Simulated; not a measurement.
TaAlO₄ (Cmmm) from a database of computed structures at its r2SCAN geometry, run in a PAW code at 4 levels of theory. No magnetic order and no zero-point or thermal motion.

The PBE+SOC input:
```yaml
crystal:
  lattice:
    - [3.1898227596, -3.2479977887, 0.0]
    - [3.1898227596, 3.2479977887, 0.0]
    - [0.0, 0.0, 2.9871339747]
  atoms:
    - { symbol: Ta, position: [0.0, 0.0, 0.0] }
    - { symbol: Al, position: [0.5, 0.5, 0.5] }
    - { symbol: O, position: [0.691730782, 0.691730782, 0.0] }
    - { symbol: O, position: [0.7986433618, 0.2013566382, 0.5] }
    - { symbol: O, position: [0.2013566382, 0.7986433618, 0.5] }
    - { symbol: O, position: [0.308269218, 0.308269218, 0.0] }
kpoints:
  mp_grid: { grid: [6, 6, 8] }
  band_path:
    path:
      - [0.0, 0.0, 0.0]
      - [-0.5, 0.5, 0.0]
      - [-0.4911246797, 0.5088753203, 0.0]
      - [0.4911246797, 0.4911246797, 0.0]
      - [0.0, 0.0, 0.5]
      - [0.4911246797, 0.4911246797, 0.5]
      - [-0.4911246797, 0.5088753203, 0.5]
      - [-0.5, 0.5, 0.5]
      - [0.0, 0.5, 0.0]
    npoints: 1
hamiltonian:
  xc: pbe
scf:
  occupations: { method: fixed }
  n_extra_bands: 10
magnetization:
  noncollinear: true
  spin_orbit: true
output:
  forces: true
  stress: true
  eigenvalues: true
```

Main results, then, where recorded, the levels near the gap in eV from the Fermi energy (columns number the bands from 0), one row a point of the path (Γ, Y, C₀, Σ₀, Z, A₀, E₀, T, S):
```
Crystal: 6 atoms, lattice volume = 61.897 Å³
Symmetry: 8 space group operations + 8 with time reversal
Magnetic group: BNS 65.482 (UNI 580)
```
```
Basis set: ecut = 420 eV, 1197 PW (Γ)
k-points: 65 of 288
SCF converged after 9 iterations
Free energy (F): -12769.300952 eV
Fermi energy:    9.453022 eV
--- Forces (eV/Å), atoms counted from 1 ---
  atom   1  Ta      0.00000      0.00000      0.00000
  atom   2  Al      0.00000      0.00000      0.00000
  atom   3  O     -0.06784      0.00000      0.00000
  atom   4  O       0.00000      0.15198      0.00000
  atom   5  O       0.00000    -0.15198      0.00000
  atom   6  O       0.06784      0.00000      0.00000
--- Stress (GPa, compression-positive) ---
        6.436665       0.000000       0.000000
        0.000000       6.427483       0.000000
        0.000000       0.000000       6.317956
  P = ⅓ Tr σ = 6.3940 GPa (63.940 kbar)
```
```tsv
band_32	band_33	band_34	band_35	band_36	band_37	band_38	band_39	band_40	band_41	band_42	band_43	band_44	band_45
-1.244	-1.244	-0.536	-0.536	-0.444	-0.444	0.000	0.000	1.971	1.971	4.279	4.279	5.095	5.095
-1.732	-1.732	-1.385	-1.385	-1.238	-1.238	-0.957	-0.957	2.310	2.310	4.355	4.355	5.429	5.429
-1.732	-1.732	-1.389	-1.389	-1.233	-1.233	-0.961	-0.961	2.310	2.310	4.355	4.355	5.428	5.428
-1.732	-1.732	-1.389	-1.389	-1.233	-1.233	-0.961	-0.961	2.310	2.310	4.355	4.355	5.428	5.428
-2.637	-2.637	-2.562	-2.562	-1.025	-1.025	-0.843	-0.843	4.251	4.251	4.465	4.465	4.884	4.884
-1.312	-1.312	-1.300	-1.300	-0.930	-0.930	-0.608	-0.608	3.495	3.495	3.747	3.747	4.832	4.832
-1.312	-1.312	-1.300	-1.300	-0.930	-0.930	-0.608	-0.608	3.495	3.495	3.747	3.747	4.832	4.832
-1.311	-1.311	-1.300	-1.300	-0.926	-0.926	-0.608	-0.608	3.495	3.495	3.747	3.747	4.832	4.832
-2.112	-2.112	-1.516	-1.516	-0.879	-0.879	-0.719	-0.719	2.318	2.318	4.116	4.116	4.926	4.926
```

With PBE+SOC the gap is 1.97 eV and direct, at Γ.

DDH-PBE0. Against the first input these blocks differ (the band path and keys that only write files left aside):
```yaml
crystal:
  # lattice and atoms as above
  host: atoms
kpoints:
  mp_grid: { grid: [4, 4, 6] }
hamiltonian:
  xc:
    exchange: pbe
    correlation: pbe
    exx: { coeff: inverse_dielectric }
scf:
  occupations: { method: fixed }
  n_extra_bands: 5
```
(magnetization left out)

```
ε∞ on k-mesh 4×4×4 of a primitive cell: xx 4.7073, yy 3.8381, zz 5.2313; 3/Tr ε∞, of that cell with its empty space = 0.21775771432997792
Basis set: ecut = 420 eV, 1197 PW (Γ)
k-points: 28 of 96
hybrid outer 1: dexx = +1.788e-2 eV, tail = 1.85e-5 eV
hybrid outer 2: dexx = +3.330e-7 eV, tail = 7.68e-9 eV, Δε = 1.76e-3 eV, ΔF = 1.45e-2 eV/Å
hybrid outer 3: dexx = +1.393e-10 eV, tail = 2.84e-10 eV, Δε = 8.98e-5 eV, ΔF = 1.98e-4 eV/Å
hybrid SCF converged: 3 outer / 13 inner (+4 warm-up)
Free energy (F): -12745.515587 eV
Fermi energy:    8.114996 eV
--- Forces (eV/Å), atoms counted from 1 ---
  atom   1  Ta      0.00000      0.00000      0.00000
  atom   2  Al      0.00000      0.00000      0.00000
  atom   3  O       0.07155      0.00000      0.00000
  atom   4  O       0.00000    -0.17008      0.00000
  atom   5  O       0.00000      0.17008      0.00000
  atom   6  O     -0.07155      0.00000      0.00000
--- Stress (GPa, compression-positive) ---
       -0.451537       0.000000       0.000000
        0.000000       0.066754       0.000000
        0.000000       0.000000       0.108129
  P = ⅓ Tr σ = -0.0922 GPa (-0.922 kbar)
```
```tsv
band_16	band_17	band_18	band_19	band_20	band_21	band_22
-1.240	-0.526	-0.446	0.000	3.955	6.389	7.179
-1.734	-1.457	-1.337	-1.030	4.322	6.469	7.556
-1.734	-1.464	-1.329	-1.036	4.322	6.469	7.555
-1.734	-1.464	-1.329	-1.036	4.322	6.469	7.555
-2.774	-2.698	-1.009	-1.003	6.324	6.782	6.787
-1.370	-1.345	-0.973	-0.648	5.528	5.762	6.964
-1.370	-1.345	-0.973	-0.648	5.528	5.762	6.964
-1.370	-1.344	-0.969	-0.647	5.528	5.762	6.965
-2.260	-1.526	-0.927	-0.761	4.328	6.208	6.984
```

With DDH-PBE0 the gap is 3.95 eV and direct, at Γ. The mean stress, -0.1 GPa, is small, and the program warns that its thresholds are loose for a hybrid's stress.

Question: In the first input these blocks are replaced (the band path and keys that only write files left aside):
```yaml
kpoints:
  mp_grid: { grid: [4, 4, 6] }
hamiltonian:
  xc: pbe0
scf:
  occupations: { method: fixed }
  n_extra_bands: 5
```
(magnetization left out)
What comes out?

Answer:
```
Basis set: ecut = 420 eV, 1197 PW (Γ)
k-points: 28 of 96
hybrid outer 1: dexx = +2.673e-2 eV, tail = 3.24e-5 eV
hybrid outer 2: dexx = +6.492e-7 eV, tail = 1.77e-8 eV, Δε = 2.24e-3 eV, ΔF = 1.78e-2 eV/Å
hybrid outer 3: dexx = +7.994e-10 eV, tail = 2.68e-9 eV, Δε = 9.92e-5 eV, ΔF = 2.18e-4 eV/Å
hybrid SCF converged: 3 outer / 14 inner (+4 warm-up)
Free energy (F): -12745.361612 eV
Fermi energy:    7.911203 eV
--- Forces (eV/Å), atoms counted from 1 ---
  atom   1  Ta      0.00000      0.00000      0.00000
  atom   2  Al      0.00000      0.00000      0.00000
  atom   3  O       0.09263      0.00000      0.00000
  atom   4  O       0.00000    -0.21741      0.00000
  atom   5  O       0.00000      0.21741      0.00000
  atom   6  O     -0.09263      0.00000      0.00000
--- Stress (GPa, compression-positive) ---
       -1.457940       0.000000       0.000000
        0.000000      -0.859855       0.000000
        0.000000       0.000000      -0.805582
  P = ⅓ Tr σ = -1.0411 GPa (-10.411 kbar)
```
```tsv
band_16	band_17	band_18	band_19	band_20	band_21	band_22
-1.240	-0.525	-0.445	0.000	4.260	6.710	7.506
-1.741	-1.464	-1.350	-1.037	4.632	6.791	7.885
-1.741	-1.471	-1.342	-1.042	4.632	6.790	7.884
-1.741	-1.471	-1.342	-1.042	4.632	6.790	7.884
-2.791	-2.716	-1.016	-1.013	6.636	7.104	7.117
-1.378	-1.349	-0.980	-0.651	5.833	6.075	7.299
-1.378	-1.349	-0.980	-0.651	5.833	6.075	7.299
-1.378	-1.348	-0.976	-0.650	5.834	6.075	7.299
-2.273	-1.527	-0.933	-0.768	4.636	6.527	7.307
```
The PBE0 gap is direct at Γ: 4.26 eV. The mean pressure at these positions is -1.0 GPa, compression counted positive. (The program warns that its thresholds are loose for a hybrid's stress.)

Question: In the first input these blocks are replaced (the band path and keys that only write files left aside):
```yaml
kpoints:
  mp_grid: { grid: [4, 4, 6] }
hamiltonian:
  xc: r2scan0
scf:
  occupations: { method: fixed }
  n_extra_bands: 5
```
(magnetization left out)
What comes out?

Answer:
```
Basis set: ecut = 500 eV, 1579 PW (Γ)
k-points: 28 of 96
hybrid outer 1: dexx = +1.493e-2 eV, tail = 2.14e-5 eV
hybrid outer 2: dexx = +5.272e-7 eV, tail = 9.13e-9 eV, Δε = 2.43e-3 eV, ΔF = 1.13e-2 eV/Å
hybrid SCF converged: 2 outer / 11 inner (+4 warm-up)
Free energy (F): -12761.568846 eV
Fermi energy:    7.642970 eV
--- Forces (eV/Å), atoms counted from 1 ---
  atom   1  Ta      0.00000      0.00000      0.00000
  atom   2  Al      0.00000      0.00000      0.00000
  atom   3  O       0.14884      0.00000      0.00000
  atom   4  O       0.00000    -0.30681      0.00000
  atom   5  O       0.00000      0.30681      0.00000
  atom   6  O     -0.14884      0.00000      0.00000
--- Stress (GPa, compression-positive) ---
       -5.315073       0.000000       0.000000
        0.000000      -4.694736       0.000000
        0.000000       0.000000      -4.480575
  P = ⅓ Tr σ = -4.8301 GPa (-48.301 kbar)
```
```tsv
band_16	band_17	band_18	band_19	band_20	band_21	band_22
-1.254	-0.534	-0.451	0.000	4.587	7.026	7.812
-1.767	-1.483	-1.365	-1.045	4.954	7.107	8.188
-1.767	-1.490	-1.357	-1.051	4.954	7.106	8.187
-1.767	-1.490	-1.357	-1.051	4.954	7.106	8.187
-2.787	-2.731	-1.030	-1.028	6.925	7.417	7.429
-1.377	-1.355	-0.995	-0.662	6.130	6.400	7.610
-1.377	-1.355	-0.995	-0.662	6.130	6.400	7.610
-1.377	-1.354	-0.991	-0.662	6.130	6.400	7.610
-2.312	-1.548	-0.938	-0.778	4.952	6.852	7.630
```
With r2SCAN0 the gap is 4.59 eV and direct, at Γ. With the atoms held, the mean pressure is -4.8 GPa (compression positive). The stress of a hybrid is loosely converged here.

The hybrids run on coarser meshes, which limits their stresses and small splittings of levels.

Totals of different functionals, or with and without spin-orbit coupling, can't be compared.

Only the levels marked +SOC include spin-orbit coupling.

Timing: 8 timed runs behind this (inputs of 6 atoms) took 2.6 to 70 s of wall time each (median 32 s), on 4 threads of Arm Neoverse V2. For example: PBE band structure, 2.6 s; PBE relaxation, 11 s; r2SCAN relaxation, 21 s; PBE0 single point, 43 s; r2SCAN0 single point, 64 s. Launch command: `dft run input.yaml --threads 4 --pin off --max-ram 5529MiB --backend cpu --events-out ev --progress --plain --runs-dir out`. This isn't a like-for-like benchmark. The machines were shared, and the program was a development build.
